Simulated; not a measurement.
# SiO2: how settings move the results

An exercise on one series of results from a longer session: the logs are not shown, and one member is left open.

Program: an electronic-structure code. Level of theory: DFT PBE, scalar-relativistic, plane waves, PAW for the base; runs at other levels say so in their headings and inputs. These are calculated values, not measurements.

1 further run of the same task is left out (set aside as unsound or not needed).

**The structure to begin with**

The structure is trigonal, space group R32 (No. 155). Conventional cell: a = 7.951 Å, b = 7.951 Å, c = 7.850 Å, α = 90.00°, β = 90.00°, γ = 120.00°. Around Si (site symmetry 2) lie 4 O at 1.61 to 1.62 Å. O (site symmetry 2) has 2 Si at 1.62 Å as nearest neighbours. Around O (site symmetry 2) lie 2 Si at 1.61 Å.

Coordinates:

```
CELL_PARAMETERS angstrom
3.97557 2.29530 2.61654
-3.97557 2.29530 2.61654
0.00000 -4.59060 2.61654
ATOMIC_POSITIONS crystal
Si 0.71567 0.28433 0.50000
Si 0.50000 0.71567 0.28433
Si 0.28433 0.50000 0.71567
O 0.30949 0.69051 0.50000
O 0.50000 0.30949 0.69051
O 0.69051 0.50000 0.30949
O 0.00000 0.33352 0.66648
O 0.66648 0.00000 0.33352
O 0.33352 0.66648 0.00000
```

The structure comes from the Materials Project (structure only); it is used as listed.

**The base run, which the others are set against**

input.yaml

```yaml
crystal:
  lattice:
    - [3.9755720963, 2.29529762, 2.6165425814]
    - [-3.9755720963, 2.29529762, 2.6165425814]
    - [0.0, -4.59059524, 2.6165425814]
  atoms:
    - { symbol: Si, position: [0.71567092, 0.28432908, 0.5] }
    - { symbol: Si, position: [0.5, 0.71567092, 0.28432908] }
    - { symbol: Si, position: [0.28432908, 0.5, 0.71567092] }
    - { symbol: O, position: [0.30948823, 0.69051177, 0.5] }
    - { symbol: O, position: [0.5, 0.30948823, 0.69051177] }
    - { symbol: O, position: [0.69051177, 0.5, 0.30948823] }
    - { symbol: O, position: [0.0, 0.33351834, 0.66648167] }
    - { symbol: O, position: [0.66648167, 0.0, 0.33351834] }
    - { symbol: O, position: [0.33351834, 0.66648167, 0.0] }
basis:
  ecutwfc: 420
kpoints:
  mp_grid: { grid: [6, 6, 6] }
hamiltonian:
  xc: pbe
scf:
  occupations: { method: gaussian, width: 0.02 }
output:
  forces: true
  stress: true
  eigenvalues: true
  populations: true
  write_density: true
  write_potential: true
  elf: true
  volumetric_format: npy
```

Its results, from an earlier run: -591.3349 eV/atom at zero smearing, pressure 4.06 GPa, largest force 0.421 eV/Å, gap on the mesh 5.72 eV, in 7 SCF cycles and 5.7 s.

The first run:

input.yaml

```yaml
crystal:
  lattice:
    - [3.9755720963, 2.29529762, 2.6165425814]
    - [-3.9755720963, 2.29529762, 2.6165425814]
    - [0.0, -4.59059524, 2.6165425814]
  atoms:
    - { symbol: Si, position: [0.71567092, 0.28432908, 0.5] }
    - { symbol: Si, position: [0.5, 0.71567092, 0.28432908] }
    - { symbol: Si, position: [0.28432908, 0.5, 0.71567092] }
    - { symbol: O, position: [0.30948823, 0.69051177, 0.5] }
    - { symbol: O, position: [0.5, 0.30948823, 0.69051177] }
    - { symbol: O, position: [0.69051177, 0.5, 0.30948823] }
    - { symbol: O, position: [0.0, 0.333518335, 0.666481665] }
    - { symbol: O, position: [0.666481665, 0.0, 0.333518335] }
    - { symbol: O, position: [0.333518335, 0.666481665, 0.0] }
basis:
  ecutwfc: 420
kpoints:
  mp_grid: { grid: [6, 6, 6] }
hamiltonian:
  xc: lda
scf:
  occupations: { method: gaussian, width: 0.02 }
output:
  forces: true
  stress: true
  eigenvalues: true
relax:
  adjacent_minimum: "off"
  f_tol: 0.01
  max_steps: 60
  cell: { stress_tol: 0.05 }
```

Launch:

```bash
$ dft run input.yaml --threads 2 --pin off --max-ram 5120MiB --backend cpu --events-out ev --progress --plain --runs-dir out
```

Steps of the session up to this table: Relaxing with functional LDA; Relaxing with functional PBEsol; Relaxing with functional PBE; Relaxing with functional r2SCAN.

One of the session's tables, all rows but one given; the rest of the session is left out.

It belongs to the step «What the functional of a full relaxation changes». 

```
functional  a (Å)  c (Å)  volume (Å³/atom)  gap on the mesh (eV)
       LDA  7.924  7.819             15.75                  5.59
    PBEsol  7.995  7.862             16.12                  5.65
       PBE  8.040  7.896             16.37                  5.57
    r2SCAN      ?      ?                 ?                     ?
```

Estimate the missing values for r2SCAN.

As computed: a (Å): 7.956; c (Å): 7.848; volume (Å³/atom): 15.93; gap on the mesh (eV): 6.36. In the column «a (Å)» it lies between LDA (7.924) and PBEsol (7.995).

Wall times with 9 atoms in the input, where recorded: PBE single point, 5.7 s; LDA cell relaxation, 27 s; PBEsol cell relaxation, 35 s; r2SCAN cell relaxation, 41 s; PBE cell relaxation, 43 s. They ran on 2 threads of Intel Xeon Platinum 8488C (Sapphire Rapids). This isn't a like-for-like benchmark. The hosts were shared, and the program was a development build.
